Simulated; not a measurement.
All numbers below come from DFT PBE, scalar-relativistic, plane waves, PAW. All cells share a 420 eV cutoff and Γ-centred k meshes spaced at most about 0.3 Å⁻¹ (about 0.25 or finer for metals, 2π included). No spin polarisation.

These are static total energies at zero pressure.

Task: Which of these relaxed structures of ZrAs2 is the lowest in energy?
A. Space group P6_3/mmc (No. 194), hexagonal, a = 4.953 Å, c = 5.430 Å. Around Zr lie 5 As at 2.72–2.86 Å and 6 As at 3.17 Å; As on a site of symmetry -6m2 is surrounded by 5 Zr at 2.72–2.86 Å and 6 As at 3.17 Å; As on a site of symmetry -3m is surrounded by 2 As at 2.72 Å, 6 As at 3.17 Å and 6 Zr at 3.17 Å.
B. Space group I4/mmm (No. 139), tetragonal, a = 3.571 Å, c = 8.741 Å. Around Zr lie 10 As at 2.88–2.99 Å and 4 Zr at 3.57 Å; As has 1 As at 2.77 Å, 5 Zr at 2.88–2.99 Å, 4 As at 2.99 Å and 4 As at 3.57 Å.
C. Space group I4/mmm (No. 139), tetragonal, a = 3.761 Å, c = 16.612 Å. Around Zr lie 9 As at 2.82–2.95 Å; As on a site of symmetry 4mm is surrounded by 5 Zr at 2.82–2.83 Å; around As on a site of symmetry mmm lie 4 As at 2.66 Å and 4 Zr at 2.95 Å.

Result: C. The next of these, B, lies 35 meV/atom higher. Forms: C I4/mmm; B I4/mmm; A Ni2In type, P6_3/mmc. Counting As atoms around Zr (those within 1.25 times the shortest such distance or 1.15 times the sum of covalent radii; a plus sign parts nearer from farther groups): C has Zr 9; B has Zr 10; A has Zr 5+6. All come from invented guesses. The lowest form computed isn't among them: it has space group Pnma (No. 62), 19.3 Å³/atom, is reached from a cell as deposited in COD and lies 88 meV/atom below the best shown.

Cells relaxed within their symmetry can be saddle points. Some structure types and database cells were kept out of the candidates from the start, so a known form may be missing.
